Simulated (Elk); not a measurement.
Si under changes of volume

One of the cells (20.165 Å³/atom); the others are scaled copies at fixed shape and fractional positions:

```
CELL_PARAMETERS angstrom
0.00000 2.72185 2.72185
2.72185 0.00000 2.72185
2.72185 2.72185 0.00000
ATOMIC_POSITIONS crystal
Si 0.50000 0.50000 0.50000
Si 0.75000 0.75000 0.75000
```

| Property | Result |
| --- | --- |
| Program | Elk 11.2.3 (patched build) |
| Functional | PBEsol |
| Potentials or basis | APW+lo converged |
| rgkmax | 10 |
| k mesh | 8 × 8 × 8 |
| Occupations | fermi-dirac, width 0.05 eV |
| Spin | no spin polarisation |

```csv
volume (Å³/atom),energy over the lowest point (meV/atom),gap on the mesh (eV)
18.955,19.23,0.42
19.358,7.32,0.46
19.761,1.10,0.49
20.165,0.00,0.52
20.568,3.52,0.55
20.971,11.18,0.58
21.375,?,?
```

Task: What does the run at 21.375 Å³/atom give?

Result: Energy over the lowest point 22.57 meV/atom; gap on the mesh 0.61 eV.

Worked out: A Birch-Murnaghan fit of order 3 (a polynomial in V^(-2/3)) to the other rows has its minimum at 20.05 Å³/atom with B0 = V·E''(V) = 94 GPa and B' = 4.2. It gives 22.61 meV/atom at 21.375 Å³/atom, against the run's 22.57. A straight line through the other rows of the gap, of slope 1.56 eV per unit of ln V, extrapolates to 0.61 eV, against the run's 0.61.

Energies are extrapolated to zero smearing.

Caveats: some core charge leaks from the spheres.

A mesh can miss the band edges.

Timing: 7 timed runs behind this (PBEsol equation of state; inputs of 2 atoms) took 38 to 45 s of wall time each (median 41 s), on 2 threads of Arm Neoverse V2. Launch command: `OMP_NUM_THREADS=2 elk`. The hosts were shared with other jobs.
